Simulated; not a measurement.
**SrNbO3: equation of state with PBEsol**

SrNbO3:

```
Nb Sr O
1.0
     4.06969    0.00000    0.00000
     0.00000    4.06969    0.00000
     0.00000    0.00000    4.06969
Nb Sr O
1 1 3
Cartesian
  0.0000 0.0000 0.0000
  2.0348 2.0348 2.0348
  2.0348 0.0000 0.0000
  0.0000 0.0000 2.0348
  0.0000 2.0348 0.0000
```

The cell comes from a database or a generator and needn't be the stable form of this composition.

```
Program             : unnamed code
Task                : equation of state
Functional          : PBEsol
Potentials or basis : all-electron LAPW, scalar-relativistic
Basis error allowed : 0.002 eV/atom
k mesh              : 7 × 7 × 7
Occupations         : fermi-dirac, width 0.05 eV
Spin                : no spin polarisation
```

```yaml
Equilibrium_volume: 12.96 Å³/atom
Bulk_modulus: 189 GPa
Pressure_derivative_of_the_bulk_modulus: 4.5
```

Energy against volume, from the lowest point:
| volume (Å³/atom) | energy (meV/atom) |
| --- | --- |
| 12.672 | 4.02 |
| 12.942 | 0.00 |
| 13.211 | 2.66 |
| 13.481 | 11.29 |
| 13.750 | 25.25 |
| 14.020 | 43.98 |
| 14.290 | 66.95 |

All runs of the series together: 80 s on 4 threads of Intel(R) Xeon(R) Processor @ 2.70GHz, with other jobs on the host.
